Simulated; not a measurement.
# Response of YbPb to small distortions

```xyz
2
Lattice="3.5956 0.0000 0.0000 0.0000 3.5956 0.0000 0.0000 0.0000 4.4430" Properties=species:S:1:pos:R:3 pbc="T T T"
Yb    1.7978    1.7978    2.2215
Pb    0.0000    0.0000    0.0000
```

Atom numbers follow the list: Yb1, Pb2.

The cell is COD entry 1537924, as deposited and not checked against the literature; nothing was relaxed.

Where the f shell is localised, expect the real compound to differ from this run without U.

No spin–orbit coupling, which matters for the heavy atoms here.

Computed with an electronic-structure code, DFT, PBE, all-electron LAPW, scalar-relativistic.

Numerical set-up: a Γ-centred 9×9×8 k mesh, Fermi–Dirac smearing of 0.05 eV, basis error target 0.25 meV/atom, no spin polarisation.

The unchanged cell is at 0.87 GPa.

In a metal, stresses and small energies carry noise from the k mesh.

x, y and z are the Cartesian axes of the cell as listed; fractional coordinates follow a strain, and an engineering shear is twice the off-diagonal strain component.

Task: One change gave: energy change +2 meV/atom; stress change (xx, yy, zz, yz, xz, xy) 0.21, 0.21, -0.59, 0.00, 0.00, 0.00 GPa, compression positive. Which change was it?
A. z strained by +1 % at fixed volume
B. z strained by +2 % at fixed volume
C. atom 2 (Pb) moved by (0.2000, 0.0000, 0.0000) Å

Result: B. For z strained by +1 % at fixed volume: energy change under 1 meV/atom; stress change (xx, yy, zz, yz, xz, xy) 0.10, 0.10, -0.28, 0.00, 0.00, 0.00 GPa, compression positive. For atom 2 (Pb) moved by (0.2000, 0.0000, 0.0000) Å: energy change +20 meV/atom; stress change (xx, yy, zz, yz, xz, xy) -0.01, 0.35, 0.66, 0.00, 0.00, 0.00 GPa, compression positive; change of the force on Pb2 (-0.404, 0.000, 0.000) eV/Å.

Task: What force constant does this one finite step give for Pb2 along its displacement (all its periodic images move with it)?

Result: k = −ΔF·u/|u|² = 2.02 eV/Å², so the force pulls the atom back.

Time and hardware: 4 timed runs behind this (inputs of 2 atoms) needed 61 s to 3.5 min of wall time each, on one thread of Arm Neoverse V1 (where recorded). Launch command of the longest: `dft run input.yaml --threads 1 --pin off --max-ram 3072MiB --backend cpu --events-out ev --progress --plain --runs-dir out`. Some hosts were shared with other jobs. The program was a development build.
